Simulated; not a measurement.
CrBr2: single point with PBE

CrBr2:

```
CELL_PARAMETERS angstrom
3.74467 -1.83106 0.00000
3.74467 1.83106 0.00000
-0.72685 0.00000 6.46595
ATOMIC_POSITIONS crystal
Br 0.35423 0.35423 0.76677
Br 0.64577 0.64577 0.23323
Cr 0.00000 0.00000 0.00000
```

The cell is a database's computed one.

```json
{"Program": "unnamed code", "Task": "single point", "Functional": "PBE", "Potentials or basis": "built-in PAW", "Cutoff": "420 eV (not typed: the program's choice for these potentials)", "k mesh": "8 × 8 × 4", "Occupations": "fermi-dirac, width 0.05 eV", "Spin": "no spin polarisation"}
```

```json
{
  "Pressure": "-4.9 GPa",
  "Largest force": "0.701 eV/Å",
  "Band gap on the k mesh": "none (metal or under the smearing width)"
}
```

Forces on the atoms (eV/Å):
```
Br  -0.173  0.000  0.679
Br   0.173  0.000 -0.679
Cr   0.000  0.000  0.000
```

Stress tensor (GPa, compression positive):
```
-5.72  0.00  1.03
 0.00 -5.86  0.00
 1.03  0.00 -3.25
```

Levels at points of the mesh, in eV from the Fermi level:
```tsv
k point	band 10	band 11	band 12	band 13	band 14	band 15	band 16	band 17	band 18
(0.00, 0.00, 0.00)	-2.89	-2.81	-2.78	-0.56	-0.23	-0.20	0.37	1.29	2.47
(0.00, 0.00, -0.50)	-3.78	-2.95	-2.87	-0.52	-0.24	-0.19	0.44	1.37	3.62
(0.00, -0.50, 0.00)	-3.86	-3.80	-3.54	-0.48	-0.06	0.09	0.55	1.38	4.05
(0.00, -0.50, -0.50)	-3.93	-3.89	-3.30	-0.47	-0.06	0.09	0.50	1.42	3.90
(-0.50, -0.50, 0.00)	-3.89	-3.86	-3.29	-0.60	-0.01	0.12	0.60	1.36	4.82
(-0.50, -0.50, -0.50)	-3.80	-3.19	-3.16	-0.65	-0.01	0.13	0.61	1.25	3.95
```

It took 8.9 s on 2 threads of Arm Neoverse N1 (shared host), peak memory 0.41 GiB.

Caveat: this functional lacks dispersion, which binds the layers, so the pressure and a relaxed spacing across them are unreliable; the run has no spin polarisation; semilocal functionals often make such compounds metallic where correlation or magnetic order opens a gap, which also shifts bond lengths. Spin polarisation is off, so any magnetic state and its effect on volume and gap are missing.
